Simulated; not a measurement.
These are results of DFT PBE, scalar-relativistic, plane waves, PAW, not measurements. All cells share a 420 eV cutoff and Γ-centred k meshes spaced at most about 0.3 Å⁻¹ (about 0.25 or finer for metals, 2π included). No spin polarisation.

All energies are static (0 K, no zero-point motion).

Two forms of BiTe were relaxed alike.

A.

```
CELL_PARAMETERS angstrom
4.48057 0.00000 0.00000
-2.24029 3.88029 0.00000
0.00000 0.00000 25.07280
ATOMIC_POSITIONS crystal
Bi 0.00000 0.00000 0.12968
Bi 0.00000 0.00000 0.87032
Bi 0.33333 0.66667 0.29187
Bi 0.66667 0.33333 0.70813
Bi 0.66667 0.33333 0.46666
Bi 0.33333 0.66667 0.53334
Te 0.33333 0.66667 0.06204
Te 0.66667 0.33333 0.93796
Te 0.66667 0.33333 0.21134
Te 0.33333 0.66667 0.78866
Te 0.00000 0.00000 0.36058
Te 0.00000 0.00000 0.63941
```

B.

```
CELL_PARAMETERS angstrom
2.42492 1.40003 3.30622
-2.42492 1.40003 3.30622
0.00000 -2.80006 3.30622
ATOMIC_POSITIONS crystal
Bi 0.00000 0.00000 0.00000
Te 0.50000 0.50000 0.50000
```

Question: Which would you expect to be lower, and how large is the difference?

Answer: A is lower, by 126 meV/atom. A has space group P-3m1 (No. 164), 36.3 Å³/atom and no gap on its mesh; B has space group R-3m (No. 166), 33.7 Å³/atom and no gap. Counting Te atoms around Bi (those within 1.25 times the shortest such distance or 1.15 times the sum of covalent radii; the shortest distance is added where it is long for a bond; a slash parts the counts of unlike sites), A has Bi 3 from 3.7 Å/6 and B has Bi 6. Origin: A, reached from a cell as deposited in COD; B, reached from a Materials Project cell, among other starts.

No dispersion correction is applied, so the spacing and binding between layers, chains or molecules are poorly described (P-3m1), and this can change margins and order among such cells. These runs have no spin–orbit coupling, which can matter for Bi and Te. In R-3m an odd number of electrons in the primitive cell allows no gap without spin; a larger cell or a magnetic state could open one.

The preference for A follows from how the two cells accommodate a composition with too little tellurium to oxidise all the bismuth to Bi(III). The coordinates of A show Bi₂Te₃-type quintuple layers in adjacent pairs, with one buckled bismuth bilayer between successive pairs, that is, two quintuple layers per bilayer. Bismuth in the quintuple layers is formally trivalent, while each bilayer atom forms three Bi–Bi bonds and is close to zerovalent. Its tellurium contacts at 3.7 Å are therefore weak interlayer contacts rather than ordinary Bi–Te bonds.

B is a rocksalt-like arrangement, flattened along its threefold axis, in which every bismuth is equivalent and has only tellurium neighbours. The electron left over per formula unit cannot go into Bi–Bi bonds and instead occupies Bi–Te antibonding p states, which probably accounts for much of the 126 meV/atom penalty. The denser packing of B evidently does not make up for this.

The order agrees with the layered structure known for BiTe, but it does not establish stability against decomposition into neighbouring members of the bismuth–telluride layer series.
